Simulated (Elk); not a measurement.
# PtSe2: responses from an all-electron ground state, part 2 of 2

Aim: an all-electron ground state, then a pass on a fine mesh and the responses that follow from it, each started from the saved state. Runs: reference run (Elk).

Elk 11.2.3, locally patched; DFT PBEsol; atomic units in input and logs. Earlier steps stand in the parts before.

## Step 6: Reference run, Compton profiles, Elk

The COD entry's cell or inner coordinates are ideal or old and differ from later refinements, so a difference from it is no clean test against experiment.

File elk.in:

```
tasks
  1
  170

xctype
  22

rgkmax
  7.5

gmaxvr
  14.0

lmaxapw
  9

lmaxo
  7

lmaxi
  2

nrmtscf
  1.5

lradstp
  4

nempty
  4

epspot
  1e-06

epsengy
  0.0001

maxscl
  1

swidth
  0.001

lorbcnd
  .true.

nxlo
  3

hkmax
  8

sppath
  './'

avec
  7.03734008811 0.00000000000 0.00000000000
  -3.51867004405 6.09451529138 0.00000000000
  0.00000000000 0.00000000000 9.56579364286

atoms
  2
  'Pt.in'
  1
  0.000000000000 0.000000000000 0.000000000000   0.000 0.000 0.000
  'Se.in'
  2
  0.333333333333 0.666666666667 0.250000000000   0.000 0.000 0.000
  0.666666666667 0.333333333333 0.750000000000   0.000 0.000 0.000

ngridk
  8 8 6
```

Later starts in the same folder change the input so (the last one is shown):

Edit elk.in of step 6 so:

```diff
@@ -1,4 +1,3 @@
 tasks
-  1
-  170
+  171
 
@@ -38,3 +37,3 @@
 maxscl
-  1
+  150
 
@@ -72 +71,6 @@
   8 8 6
+
+plot1d
+  2 17
+  0.0 0.0 0.0
+  0.0000000000 0.0000000000 6.0897733714
```

The run is started by

```bash
$ OMP_NUM_THREADS=2 elk
```

Standard output:

```text
┌─────────────────────────────────┐
│ Elk code version 11.2.3 started │
└─────────────────────────────────┘

Info(readinput): the functional depends on the density's gradient
 twice the muffin-tin radial points are taken where nrmtscf is not given

┌──────────────────┐
│ Current task : 1 │
└──────────────────┘

Warning(gndstate): core states of species 1 leak from the muffin-tin :   0.1797379984E-02

Warning(gndstate): core states of species 2 leak from the muffin-tin :   0.7991484800E-03

┌────────────────────┐
│ Current task : 170 │
└────────────────────┘

Info(writeemd): electron momentum density written to EMD.OUT
 for all H+k-vectors up to |H+k| < hkmax

┌──────────────────┐
│ Elk code stopped │
└──────────────────┘
```

INFO.OUT:

```text
┌─────────────────────────┐
│ Elk code version 11.2.3 │
└─────────────────────────┘

All units are atomic (Hartree, Bohr, etc.)

┌──────────────────────────────────────────┐
│ Ground-state run resuming from STATE.OUT │
└──────────────────────────────────────────┘

Lattice vectors :
   7.037340088       0.000000000       0.000000000
  -3.518670044       6.094515291       0.000000000
   0.000000000       0.000000000       9.565793643

Reciprocal lattice vectors :
  0.8928352515      0.5154786728      -0.000000000
   0.000000000       1.030957346       0.000000000
   0.000000000      -0.000000000      0.6568388930

Unit cell volume      :    410.2690146
Brillouin zone volume :   0.6046038200

Muffin-tin inner radius fraction :   0.1000000000E-01

Nuclei treated as point charges

Species : 1 (Pt)
 parameters loaded from : Pt.in
 name : platinum
 nuclear charge    :   -78.00000000
 electronic charge :    78.00000000
 atomic mass :    355605.4401
 muffin-tin radius :    2.330000000
 number of radial points in muffin-tin :   1049
 inner part over the whole radius :   0.9933607730E-02
 number on inner part of muffin-tin    :    757
 approximate nuclear radius :   0.1029052813E-03
 number of mesh points to nuclear radius :    414
 atomic positions (lattice), magnetic fields (Cartesian) :
  1 :   0.00000000  0.00000000  0.00000000    0.00000000  0.00000000  0.00000000

Species : 2 (Se)
 parameters loaded from : Se.in
 name : selenium
 nuclear charge    :   -34.00000000
 electronic charge :    34.00000000
 atomic mass :    143935.2749
 muffin-tin radius :    2.000000000
 number of radial points in muffin-tin :    749
 inner part over the whole radius :   0.9894802046E-02
 number on inner part of muffin-tin    :    533
 approximate nuclear radius :   0.7785908700E-04
 number of mesh points to nuclear radius :    274
 atomic positions (lattice), magnetic fields (Cartesian) :
  1 :   0.33333333 -0.33333333  0.25000000    0.00000000  0.00000000  0.00000000
  2 :  -0.33333333  0.33333333 -0.25000000    0.00000000  0.00000000  0.00000000

Total number of atoms per unit cell :    3
Total muffin-tin volume :    120.0060622
 ratio of muffin-tin to unit cell volume :   0.2925057900

Spin treatment :
 spin-unpolarised

Number of Bravais lattice symmetries :   24
Number of crystal symmetries         :   12
Crystal has inversion symmetry
Real symmetric eigensolver will be used

k-point grid :      8     8     6
k-point offset :    0.000000000       0.000000000       0.000000000
k-point set is reduced with full crystal symmetry group
Total number of k-points :       50

Muffin-tin radius times maximum |G+k| :    7.500000000
 using average radius
Maximum |G+k| for APW functions       :    3.554502370
Maximum (1/2)|G+k|²                   :    6.317243548
Maximum |G| for potential and density :    14.00000000
Constant for pseudocharge density :    8
 order of it for each species :   15  15
 order of it for pair densities of each species (exact exchange by exxq0 0: 16) :   14  10
Radial integration step length :    4

G-vector grid sizes :     32    32    45
Number of G-vectors :    19111

Maximum angular momentum used for
 APW functions            :    9
 outer part of muffin-tin :    7
 inner part of muffin-tin :    2

Total nuclear charge    :   -146.0000000
Total core charge       :    84.00000000
Total valence charge    :    62.00000000
Total excess charge     :    0.000000000
Total electronic charge :    146.0000000

Effective Wigner radius, rₛ :   0.8754051241

Number of empty states         :     12
Total number of valence states :     44
Total number of core states    :     84

Conduction state local-orbitals added automatically
Third-order local-orbitals added for an l without core states : F
Total number of local-orbitals :    340

Exchange-correlation functional :     22     0     0
 PBEsol, Phys. Rev. Lett. 100, 136406 (2008)
 gradient requirement :    1
 generalised gradient approximation (GGA)

Smearing type :    3
 Fermi-Dirac
Smearing width :   0.1000000000E-02
Effective electronic temperature (K) :    315.7750248

Mixing type :    3
 Broyden mixing, J. Phys. A: Math. Gen. 17, L317 (1984)

Potential read in from STATE.OUT

┌──────────────────────────────┐
│ Self-consistent loop started │
└──────────────────────────────┘

┌─────────────────┐
│ Loop number : 1 │
└─────────────────┘

Reached self-consistent loops maximum

Energies :
 Fermi                       :     0.31053018972260
 sum of occupied eigenvalues :     -14142.017061863
 electron kinetic            :      26074.888188048
 core electron kinetic       :      24833.485761867
 Coulomb                     :     -48848.784399110
 Coulomb potential           :     -39526.203235468
 nuclear-nuclear             :     -1996.0605392527
 electron-nuclear            :     -54214.814554987
 Hartree                     :      7362.0906951299
 Madelung                    :     -29085.682781376
 xc potential                :     -690.70201444276
 exchange                    :     -515.68505135793
 correlation                 :     -9.2035597966065
 electron entropic           :    -0.93075915351567E-04
 total energy                :     -23298.784915292

Density of states at Fermi energy :    28.63864243
 (states/Hartree/unit cell)

Estimated indirect band gap :   0.7262517834E-02
 from k-point 2 to k-point 10
Estimated direct band gap   :   0.2619517465E-01
 at k-point 32

Charges :
 core                        :    84.00000000
 valence                     :    62.00000000
 interstitial                :    7.674120841
 muffin-tins (core leakage)
  species : 1 (Pt)
   atom 1                    :    75.93987960     (  0.1797379984E-02)
  species : 2 (Se)
   atom 1                    :    31.19299978     (  0.7991484800E-03)
   atom 2                    :    31.19299978     (  0.7991484800E-03)
 total in muffin-tins        :    138.3258792
 total calculated charge     :    145.9970438
 total charge                :    146.0000000
 error                       :   0.2956169968E-02

┌──────────────────────────────┐
│ Self-consistent loop stopped │
└──────────────────────────────┘

Warning : core states of species 1 leak from the muffin-tin :   0.1797379984E-02

Warning : core states of species 2 leak from the muffin-tin :   0.7991484800E-03
```

Wall time 2.6 min (2 threads of Arm Neoverse V1, shared host); peak memory 0.15 GiB.

Compton profiles of the valence electrons along Cartesian directions, one start of task 171 for each (the time above is their sum). J(p) is Elk's output over the volume of the zone, p in 1/bohr, momenta cut at hkmax = 8:

```
  p     J x     J y     J z
0.0  15.407  15.181  15.437
0.2  14.735  14.773  14.847
0.5  13.070  13.225  13.081
0.8  10.797  10.690  10.533
1.0   8.129   8.125   8.056
1.2   6.282   6.367   6.341
1.5   5.307   5.240   5.296
1.8   4.416   4.455   4.525
2.0   3.869   3.879   3.910
2.2   3.435   3.410   3.418
2.5   3.012   3.003   3.006
2.8   2.644   2.663   2.665
3.0   2.373   2.376   2.381
3.2   2.140   2.133   2.135
3.5   1.924   1.923   1.925
3.8   1.736   1.738   1.740
4.0   1.568   1.571   1.571
```

## Step 7: The runs together

| run | mesh | volume (Å³/atom) | gap (eV) | direct gap (eV) |
| --- | --- | --- | --- | --- |
| PBEsol | 12×12×8 | 20.27 | none | – |

## Step 8: Outcome

This closing draws on all 2 parts.

```
                                                                                     quantity            value
                                                                                  gap, PBEsol             none
strongest local maximum of Im εxx and peak of the loss along x, PBEsol, independent particles  1.4 and 21.2 eV
                                                                                 J(0) along x            15.41
```

There is no gap at this level. Spectra are summed at the mesh's points alone, so fine wiggles come from the mesh. Cautions: no spin-orbit coupling on heavy atoms; no dispersion correction, so the spacing and stiffness between layers or molecules are poor; the listed cell is idealised, measured hot or off later refinements.
